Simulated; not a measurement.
Sensitivity of the gradients in NaF with Rb replacing Na to the input

This input was run with an electronic-structure code:

```yaml
crystal:
  lattice:
    - [0.0, 6.8576829951, 6.8576829951]
    - [6.8576829951, 0.0, 6.8576829951]
    - [6.8576829951, 6.8576829951, 0.0]
  atoms:
    - { symbol: Rb, position: [0.0, 0.0, 0.0] }
    - { symbol: Na, position: [0.0, 0.0, 0.3333333333] }
    - { symbol: Na, position: [0.0, 0.0, 0.6666666667] }
    - { symbol: Na, position: [0.0, 0.3333333333, 0.0] }
    - { symbol: Na, position: [0.0, 0.3333333333, 0.3333333333] }
    - { symbol: Na, position: [0.0, 0.3333333333, 0.6666666667] }
    - { symbol: Na, position: [0.0, 0.6666666667, 0.0] }
    - { symbol: Na, position: [0.0, 0.6666666667, 0.3333333333] }
    - { symbol: Na, position: [0.0, 0.6666666667, 0.6666666667] }
    - { symbol: Na, position: [0.3333333333, 0.0, 0.0] }
    - { symbol: Na, position: [0.3333333333, 0.0, 0.3333333333] }
    - { symbol: Na, position: [0.3333333333, 0.0, 0.6666666667] }
    - { symbol: Na, position: [0.3333333333, 0.3333333333, 0.0] }
    - { symbol: Na, position: [0.3333333333, 0.3333333333, 0.3333333333] }
    - { symbol: Na, position: [0.3333333333, 0.3333333333, 0.6666666667] }
    - { symbol: Na, position: [0.3333333333, 0.6666666667, 0.0] }
    - { symbol: Na, position: [0.3333333333, 0.6666666667, 0.3333333333] }
    - { symbol: Na, position: [0.3333333333, 0.6666666667, 0.6666666667] }
    - { symbol: Na, position: [0.6666666667, 0.0, 0.0] }
    - { symbol: Na, position: [0.6666666667, 0.0, 0.3333333333] }
    - { symbol: Na, position: [0.6666666667, 0.0, 0.6666666667] }
    - { symbol: Na, position: [0.6666666667, 0.3333333333, 0.0] }
    - { symbol: Na, position: [0.6666666667, 0.3333333333, 0.3333333333] }
    - { symbol: Na, position: [0.6666666667, 0.3333333333, 0.6666666667] }
    - { symbol: Na, position: [0.6666666667, 0.6666666667, 0.0] }
    - { symbol: Na, position: [0.6666666667, 0.6666666667, 0.3333333333] }
    - { symbol: Na, position: [0.6666666667, 0.6666666667, 0.6666666667] }
    - { symbol: F, position: [0.1666666667, 0.1666666667, 0.1666666667] }
    - { symbol: F, position: [0.1666666667, 0.1666666667, 0.5] }
    - { symbol: F, position: [0.1666666667, 0.1666666667, 0.8333333333] }
    - { symbol: F, position: [0.1666666667, 0.5, 0.1666666667] }
    - { symbol: F, position: [0.1666666667, 0.5, 0.5] }
    - { symbol: F, position: [0.1666666667, 0.5, 0.8333333333] }
    - { symbol: F, position: [0.1666666667, 0.8333333333, 0.1666666667] }
    - { symbol: F, position: [0.1666666667, 0.8333333333, 0.5] }
    - { symbol: F, position: [0.1666666667, 0.8333333333, 0.8333333333] }
    - { symbol: F, position: [0.5, 0.1666666667, 0.1666666667] }
    - { symbol: F, position: [0.5, 0.1666666667, 0.5] }
    - { symbol: F, position: [0.5, 0.1666666667, 0.8333333333] }
    - { symbol: F, position: [0.5, 0.5, 0.1666666667] }
    - { symbol: F, position: [0.5, 0.5, 0.5] }
    - { symbol: F, position: [0.5, 0.5, 0.8333333333] }
    - { symbol: F, position: [0.5, 0.8333333333, 0.1666666667] }
    - { symbol: F, position: [0.5, 0.8333333333, 0.5] }
    - { symbol: F, position: [0.5, 0.8333333333, 0.8333333333] }
    - { symbol: F, position: [0.8333333333, 0.1666666667, 0.1666666667] }
    - { symbol: F, position: [0.8333333333, 0.1666666667, 0.5] }
    - { symbol: F, position: [0.8333333333, 0.1666666667, 0.8333333333] }
    - { symbol: F, position: [0.8333333333, 0.5, 0.1666666667] }
    - { symbol: F, position: [0.8333333333, 0.5, 0.5] }
    - { symbol: F, position: [0.8333333333, 0.5, 0.8333333333] }
    - { symbol: F, position: [0.8333333333, 0.8333333333, 0.1666666667] }
    - { symbol: F, position: [0.8333333333, 0.8333333333, 0.5] }
    - { symbol: F, position: [0.8333333333, 0.8333333333, 0.8333333333] }
kpoints:
  mp_grid: { grid: [3, 3, 3] }
scf:
  occupations: { method: fermi_dirac, width: 0.01 }
  max_iter: 80
hamiltonian:
  xc: pbe
  pseudopotentials: { kind: paw }
output:
  forces: true
  stress: true
  populations: true
  efg:
    quadrupole_moments_barn: { Rb: 0.1335, Na: 0.104 }
    contact_densities: true
basis:
  ecutrho_ratio: 1
```

It converged. Of its output the block on the nuclei alone is shown, without the SCF iterations, energies, forces and stress (one atom of each set):

```
--- PAW observables at the nuclei: V_zz in 10²¹ V/m², potentials from the cell's mean, atoms counted from 1 ---
  atom   1  Rb V_zz =    +0.000000   η = 0.0000   by run symmetry: forbidden   C_q = +0.0000 MHz
            electrostatic potential = -5307.285280 V   contact ρ = 361977.807759 e/Å³
  atom   2  Na V_zz =    -0.050184   η = 0.8322   by run symmetry: allowed   C_q = -0.1262 MHz
            electrostatic potential = -978.847411 V   contact ρ = 5904.332787 e/Å³
  atom   5  Na V_zz =    +0.006796   η = 0.0000   by run symmetry: allowed   C_q = +0.0171 MHz
            electrostatic potential = -978.883267 V   contact ρ = 5904.336215 e/Å³
  atom  15  Na V_zz =    -0.092229   η = 0.0000   by run symmetry: allowed   C_q = -0.2319 MHz
            electrostatic potential = -978.927678 V   contact ρ = 5904.351402 e/Å³
  atom  28  F  V_zz =    +0.052989   η = 0.0000   by run symmetry: allowed
            electrostatic potential = -736.179145 V   contact ρ = 3125.196852 e/Å³
  atom  30  F  V_zz =    -2.603250   η = 0.0000   by run symmetry: allowed
            electrostatic potential = -736.473207 V   contact ρ = 3125.632127 e/Å³
  atom  32  F  V_zz =    -0.045284   η = 0.4788   by run symmetry: allowed
            electrostatic potential = -736.214477 V   contact ρ = 3125.188816 e/Å³
  atom  41  F  V_zz =    +0.000000   η = 0.0000   by run symmetry: forbidden
            electrostatic potential = -736.219487 V   contact ρ = 3125.170075 e/Å³
```

(1) Can these gradients be trusted, and how do they compare with a run on standard settings?

Answers

(1) No. Against the standard input the change is `basis.ecutrho_ratio`: not typed → 1; `scf.max_iter`: not typed → 80. A site carries the number of its first atom; V_zz in 10²¹ V/m².

```
site  V_zz standard  η standard  V_zz here  η here
  Rb           0.00           –       0.00       –
 Na2         -0.062        0.90     -0.050    0.83
Na15         -0.071        0.00     -0.092    0.00
 F28          0.054        0.00      0.053    0.00
 F30          -3.20        0.00      -2.60    0.00
 F32         -0.037        0.26     -0.045    0.48
```

The largest change of V_zz is on F30, from -3.20 to -2.60. In per cent, |V_zz| changes by -19 on F (all sites that start above 0.5). Other sites with |V_zz| of 0.02 or less aren't listed. Its pressure is 4 GPa, against 8 GPa in the reference run. SCF iterations: 8 and 8. New warnings: cutoff below recommended. The changed input holds a density cutoff far too low, so its numbers aren't properties of the crystal.

On the reference run: The defect repeats with the cell of 54 atoms, so it feels its images: sites between two images don't show the values beside a lone defect, and zeros or small values of η there can come from the images' arrangement. Without spin–orbit coupling (the program notes it for Rb) the gradients can shift by some per cent, and by up to a factor of two, as the program warns. The cell keeps the host's lattice, where the PBE pressure is 8 GPa. The neighbours have not yet relaxed around the defect (largest force 2.5 eV/Å), so a real crystal will differ.

Of two timed runs behind this (inputs of 54 atoms), the shorter took 2 min of wall time and the longer 2.5 min, on one thread of Arm Neoverse V1. Launch command: `dft run input.yaml --threads 1 --pin off --max-ram 3072MiB --backend cpu --events-out ev --progress --plain --runs-dir out`. The machines were shared, so the times are rough. The program was a development build.
